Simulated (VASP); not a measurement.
CrBr2:

```
CELL_PARAMETERS angstrom
3.74467 -1.83106 0.00000
3.74467 1.83106 0.00000
-0.72685 0.00000 6.46595
ATOMIC_POSITIONS crystal
Br 0.35423 0.35423 0.76677
Br 0.64577 0.64577 0.23323
Cr 0.00000 0.00000 0.00000
```

The cell is a database's computed one.

- Program: VASP 6.6.1
- Task: single point
- Functional: PBE
- Potentials or basis: VASP PAW PBE potentials, release 64 (Br, Cr_pv)
- Cutoff: 520 eV
- k mesh: 8 × 8 × 4
- Occupations: fermi-dirac, width 0.05 eV
- Spin: collinear spin, ferromagnetic start
- Starting moments: [0.0, 0.0, 3.0] μB

On this cell: pressure -0.2 GPa; largest force 0.128 eV/Å; net moment 4.00 μB per cell; site moments Br -0.02; Cr +3.69 μB; band gap on the k mesh 0.49 eV, indirect (least direct gap 0.69 eV).

The same run follows on a disturbed copy (atoms moved at random, drawn with an rms of 0.05 Å):

```xyz
3
Lattice="3.7447 -1.8311 0.0000 3.7447 1.8311 0.0000 -0.7268 0.0000 6.4659" Properties=species:S:1:pos:R:3 pbc="T T T"
Br    2.0487    0.0020    4.9548
Br    4.7354   -0.0410    1.4943
Cr   -0.0148   -0.0380   -0.0192
```

Q: What changes?

A: The energy moves by +4.6 meV/atom; pressure -0.6 GPa; largest force 0.349 eV/Å; net moment 4.00 μB per cell; site moments Br -0.02; Cr +3.70 μB; band gap on the k mesh 0.44 eV, indirect (least direct gap 0.59 eV).

Forces in eV/Å, atoms in the order of the input:
```
Br   0.083 -0.160  0.126
Br  -0.185  0.019 -0.295
Cr   0.102  0.140  0.169
```

Stress tensor (GPa, compression positive):
```
-0.43  0.23 -0.68
 0.23 -0.79  0.47
-0.68  0.47 -0.59
```

Caveats: this functional lacks dispersion, which binds the layers, so the pressure and a relaxed spacing across them are unreliable (some runs).

A k mesh can miss the band edges.

Cost: of two timed runs behind this (PBE single point; inputs of 3 atoms), the shorter took 4.7 min of wall time and the longer 10 min, on one MPI rank of Intel Xeon Platinum 8488C (Sapphire Rapids). Launch command: `mpirun -np 1 vasp_std > vasp.out`. The hosts were shared, so the times are rough.
